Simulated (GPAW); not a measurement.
# ZrS (Fm-3m) in GPAW: a series of runs

One crystal, ZrS, is run at these levels: BLYP, PBE; tasks: relaxation of cell and atoms, single point.

Program: GPAW 26.7.0. These are calculated values, not measurements. Logs are shortened: lines on timing, memory, paths and dates and some standing lists are left out, and cuts for length are marked. The log counts tension as positive stress, the text compression.

**1. The crystal as given**

Symmetry: Fm-3m, No. 225, cubic system. Conventional cell: a = 5.250 Å, b = 5.250 Å, c = 5.250 Å, α = 90.00°, β = 90.00°, γ = 90.00°. Around Zr (site symmetry m-3m) lie 6 S at 2.62 Å. S (site symmetry m-3m) is surrounded by 6 Zr at 2.62 Å.

**2. Relaxation of cell and atoms, BLYP**

run.py reads:

```python
from ase.filters import FrechetCellFilter
from ase.io import read, write
from ase.optimize import BFGS
from gpaw import GPAW, PW, setup_paths

setup_paths.insert(0, '.')

atoms = read('POSCAR')

calc = GPAW(mode=PW(600),
            xc='BLYP',
            kpts={'size': (9, 9, 9), 'gamma': True},
            occupations={'name': 'fermi-dirac', 'width': 0.05},
            nbands=19,
            convergence={'density': 1e-05, 'forces': 0.0001},
            eigensolver='davidson',
            maxiter=150,
            txt='gpaw.txt')
atoms.calc = calc
opt = BFGS(FrechetCellFilter(atoms), trajectory='relax.traj', logfile='-')
done = opt.run(fmax=0.02, steps=100)
calc.write('gs.gpw')
write('result.traj', atoms)
print('Converged:', done)
print('Cell:', atoms.cell.cellpar().round(4))
print('Volume:', round(atoms.get_volume(), 4))
print(atoms.get_scaled_positions().round(5))
```

POSCAR reads:

```
ZrS
1.0
    0.0000000000      2.6250000000      2.6250000000
    2.6250000000      0.0000000000      2.6250000000
    2.6250000000      2.6250000000      0.0000000000
Zr S
1 1
Direct
    0.0000000000      0.0000000000      0.0000000000
    0.5000000000      0.5000000000      0.5000000000
```

Potentials or basis: PAW data sets generated in the run's folder for this functional, pw.

Run with:

```bash
gpaw-setup -f BLYP S Zr
OMP_NUM_THREADS=1 python run.py
```

gpaw.txt:

```text
__  _  _
 | _ |_)|_||  |
 |__||  | ||/\| - 26.7.0

Input parameters:
  mode=PW(ecut=600.0),
  convergence={'density': 1e-05, 'forces': 0.0001},
  eigensolver=Davidson(niter=2),
  kpts=MonkhorstPack(size=(9, 9, 9), gamma=True),
  maxiter=150,
  nbands=19,
  occupations=Occupations(name='fermi-dirac', width=0.05),
  xc=XC(name='BLYP')

Diagonalizing LCAO Hamiltonian
Converting LCAO to pw mode

               S

       Zr

Atoms  # Å, Bohr magnetons
|   | symbol |        x |        y |        z |    initial magnetic moments |
|---|--------|----------|----------|----------|-----------------------------|
| 0 |     Zr | 0.000000 | 0.000000 | 0.000000 | ( 0.0000,  0.0000,  0.0000) |
| 1 |      S | 2.625000 | 2.625000 | 2.625000 | ( 0.0000,  0.0000,  0.0000) |

Unit cell  # Å
| periodic |        x |        y |        z |  lengths |    angles |
|----------|----------|----------|----------|----------|-----------|
|      yes | 0.000000 | 2.625000 | 2.625000 | 3.712311 | 60.000000 |
|      yes | 2.625000 | 0.000000 | 2.625000 | 3.712311 | 60.000000 |
|      yes | 2.625000 | 2.625000 | 0.000000 | 3.712311 | 60.000000 |

Number of symmetries: 48
Symmetry operations  # r_c * U_cc + t_c -> r_c
|    | kind |            matrix            |
|----|------|------------------------------|
|  0 |  σ   |  1, 0, 0,  1, 0,-1,  1,-1, 0 |
|  1 |  C2  |  1, 0, 0,  1,-1, 0,  1, 0,-1 |
|  2 |  E   |  1, 0, 0,  0, 1, 0,  0, 0, 1 |
|  3 |  σ   |  1, 0, 0,  0, 0, 1,  0, 1, 0 |
|  4 |  C4  |  1, 0,-1,  1, 0, 0,  1,-1, 0 |
|  5 |  S6  |  1, 0,-1,  1,-1, 0,  1, 0, 0 |
|  6 |  σ   |  1, 0,-1,  0, 1,-1,  0, 0,-1 |
|  7 |  C3  |  1, 0,-1,  0, 0,-1,  0, 1,-1 |
|  8 |  S6  |  1,-1, 0,  1, 0, 0,  1, 0,-1 |
[... 173 lines left out ...]
SCF iterations
|iter     | |      energy | eigst |  dens |force |
|---------|-|-------------|-------|-------|------|
|iter:   1| |  -12.557652 | +0.25 |       |      |
|iter:   2| |  -12.546614 | -0.96 | -1.28 |      |
|iter:   3| |  -12.440470 | -1.57 | -1.32 |      |
|iter:   4| |  -12.437464 | -3.27 | -1.89 |      |
|iter:   5| |  -12.439834c| -3.56 | -2.13 |      |
|iter:   6| |  -12.439849c| -4.53 | -3.27 |      |
|iter:   7| |  -12.439858c| -5.22 | -3.73 |      |
|iter:   8| |  -12.439858c| -6.07 | -4.64 |      |
|iter:   9| |  -12.439858c| -6.78 | -5.13c|      |
|iter:  10| |  -12.439858c| -7.57c| -5.70c|      |
|iter:  11| |  -12.439858c| -8.40c| -6.08c|-22.70c|

Converged in 11 steps
Energy contributions relative to reference atoms: (reference = -108770.142784)
[... 39 lines left out ...]
Stress tensor  # eV/Ang^3
|         x |         y |         z |
|-----------|-----------|-----------|
| -0.028382 |  0.000000 |  0.000000 |
|  0.000000 | -0.028382 | -0.000000 |
|  0.000000 | -0.000000 | -0.028382 |

Forces  # eV/Ang
|       x |        y |        z |
|---------|----------|----------|
| 0.00000 | -0.00000 | -0.00000 |  # Zr   0
| 0.00000 | -0.00000 | -0.00000 |  # S    1

[... 18 lines left out ...]

Number of symmetries: 48
Symmetry operations  # r_c * U_cc + t_c -> r_c
|    | kind |            matrix            |
|----|------|------------------------------|
|  0 |  σ   |  1, 0, 0,  1, 0,-1,  1,-1, 0 |
|  1 |  C2  |  1, 0, 0,  1,-1, 0,  1, 0,-1 |
|  2 |  E   |  1, 0, 0,  0, 1, 0,  0, 0, 1 |
|  3 |  σ   |  1, 0, 0,  0, 0, 1,  0, 1, 0 |
|  4 |  C4  |  1, 0,-1,  1, 0, 0,  1,-1, 0 |
|  5 |  S6  |  1, 0,-1,  1,-1, 0,  1, 0, 0 |
|  6 |  σ   |  1, 0,-1,  0, 1,-1,  0, 0,-1 |
|  7 |  C3  |  1, 0,-1,  0, 0,-1,  0, 1,-1 |
|  8 |  S6  |  1,-1, 0,  1, 0, 0,  1, 0,-1 |
[... 173 lines left out ...]
SCF iterations
|iter     | |      energy | eigst |  dens |force |
|---------|-|-------------|-------|-------|------|
|iter:   1| |  -12.454923 |       |       |      |
|iter:   2| |  -12.454230 | -3.43 | -2.15 |      |
|iter:   3| |  -12.450782c| -3.05 | -2.18 |      |
|iter:   4| |  -12.449826c| -4.12 | -2.64 |      |
|iter:   5| |  -12.449857c| -5.45 | -3.12 |      |
|iter:   6| |  -12.449878c| -5.88 | -3.46 |      |
|iter:   7| |  -12.449879c| -6.97 | -4.30 |      |
|iter:   8| |  -12.449879c| -7.73c| -4.74 |      |
|iter:   9| |  -12.449879c| -8.84c| -5.88c|      |
|iter:  10| |  -12.449879c| -9.73c| -6.14c|-23.10c|

Converged in 10 steps
Energy contributions relative to reference atoms: (reference = -108770.142784)
[... 39 lines left out ...]
Stress tensor  # eV/Ang^3
|         x |         y |         z |
|-----------|-----------|-----------|
| -0.019303 | -0.000000 |  0.000000 |
| -0.000000 | -0.019303 |  0.000000 |
|  0.000000 |  0.000000 | -0.019303 |

Forces  # eV/Ang
|       x |        y |        z |
|---------|----------|----------|
| 0.00000 | -0.00000 | -0.00000 |  # Zr   0
| 0.00000 | -0.00000 |  0.00000 |  # S    1

Interpolating wave functions to new cell

               S

       Zr

Atoms  # Å, Bohr magnetons
|   | symbol |        x |         y |         z |    initial magnetic moments |
|---|--------|----------|-----------|-----------|-----------------------------|
| 0 |     Zr | 0.000000 | -0.000000 | -0.000000 | ( 0.0000,  0.0000,  0.0000) |
| 1 |      S | 2.655997 |  2.655997 |  2.655997 | ( 0.0000,  0.0000,  0.0000) |

Unit cell  # Å
| periodic |        x |         y |         z |  lengths |    angles |
|----------|----------|-----------|-----------|----------|-----------|
|      yes | 0.000000 |  2.655997 |  2.655997 | 3.756148 | 60.000000 |
|      yes | 2.655997 | -0.000000 |  2.655997 | 3.756148 | 60.000000 |
|      yes | 2.655997 |  2.655997 | -0.000000 | 3.756148 | 60.000000 |

Number of symmetries: 48
Symmetry operations  # r_c * U_cc + t_c -> r_c
|    | kind |            matrix            |
|----|------|------------------------------|
|  0 |  σ   |  1, 0, 0,  1, 0,-1,  1,-1, 0 |
|  1 |  C2  |  1, 0, 0,  1,-1, 0,  1, 0,-1 |
|  2 |  E   |  1, 0, 0,  0, 1, 0,  0, 0, 1 |
|  3 |  σ   |  1, 0, 0,  0, 0, 1,  0, 1, 0 |
|  4 |  C4  |  1, 0,-1,  1, 0, 0,  1,-1, 0 |
|  5 |  S6  |  1, 0,-1,  1,-1, 0,  1, 0, 0 |
|  6 |  σ   |  1, 0,-1,  0, 1,-1,  0, 0,-1 |
|  7 |  C3  |  1, 0,-1,  0, 0,-1,  0, 1,-1 |
|  8 |  S6  |  1,-1, 0,  1, 0, 0,  1, 0,-1 |
[... 173 lines left out ...]
SCF iterations
|iter     | |      energy | eigst |  dens |force |
|---------|-|-------------|-------|-------|------|
|iter:   1| |  -12.484597 |       |       |      |
|iter:   2| |  -12.481054 | -2.80 | -1.81 |      |
|iter:   3| |  -12.463064 | -2.37 | -1.83 |      |
|iter:   4| |  -12.459072 | -3.49 | -2.31 |      |
|iter:   5| |  -12.459208c| -4.78 | -2.79 |      |
|iter:   6| |  -12.459309c| -5.20 | -3.12 |      |
|iter:   7| |  -12.459312c| -6.25 | -3.97 |      |
|iter:   8| |  -12.459312c| -7.05 | -4.40 |      |
|iter:   9| |  -12.459312c| -8.16c| -5.53c|      |
|iter:  10| |  -12.459312c| -9.03c| -5.80c|-24.20c|
[... 42 lines left out ...]
Stress tensor  # eV/Ang^3
|         x |         y |         z |
|-----------|-----------|-----------|
| -0.000812 | -0.000000 |  0.000000 |
| -0.000000 | -0.000812 | -0.000000 |
|  0.000000 | -0.000000 | -0.000812 |

Forces  # eV/Ang
|        x |        y |        z |
|----------|----------|----------|
|  0.00000 | -0.00000 |  0.00000 |  # Zr   0
| -0.00000 |  0.00000 | -0.00000 |  # S    1

# Writing to gs.gpw (mode='')
```

stdout:

```text
Step          Energy          fmax
BFGS:    0      -12.446275        0.513363
BFGS:    1      -12.456410        0.353011
BFGS:    2      -12.466107        0.015210
Converged: True
Cell: [ 3.7561  3.7561  3.7561 60.     60.     60.    ]
Volume: 37.4725
[[0.  0.  0. ]
 [0.5 0.5 0.5]]
```

It took 44 s on 1 thread of Arm Neoverse V2, shared host; peak memory 0.18 GiB.

Results:

```yaml
Free_energy: -12.4661 eV
Relaxed_volume: 18.74 Å³/atom
Relaxed_cell: a = 3.756 Å, b = 3.756 Å, c = 3.756 Å, α = 60.00°, β = 60.00°, γ = 60.00°
Space_group_after_relaxing_to_0.05_Å: Fm-3m (No. 225)
Energy_gained_by_relaxing: 9.7 meV/atom
Ionic_steps: 3
Pressure_after_relaxing: 0.1 GPa
Band_gap_on_the_k_mesh: none (metal or under the smearing width)
```

Step by step:
```
step  energy change (eV)  largest force (eV/Å)  pressure (GPa)  volume (Å³)
   1              0.0000                0.0000            4.55        36.18
   2             -0.0100                0.0000            3.09        36.58
   3             -0.0195                0.0000            0.13        37.47
```

Final structure:
```cif
data_structure
_symmetry_space_group_name_H-M 'P 1'
_symmetry_Int_Tables_number 1
_cell_length_a 3.7561
_cell_length_b 3.7561
_cell_length_c 3.7561
_cell_angle_alpha 60.000
_cell_angle_beta 60.000
_cell_angle_gamma 60.000
_cell_volume 37.47
loop_
_atom_site_label
_atom_site_type_symbol
_atom_site_fract_x
_atom_site_fract_y
_atom_site_fract_z
_atom_site_occupancy
Zr1 Zr 0.00000 0.00000 0.00000 1
S1 S 0.50000 0.50000 0.50000 1
```

Caveat: the real-space grid changes only in steps as the cell moves.

(Part 1 of 3 ends here.)
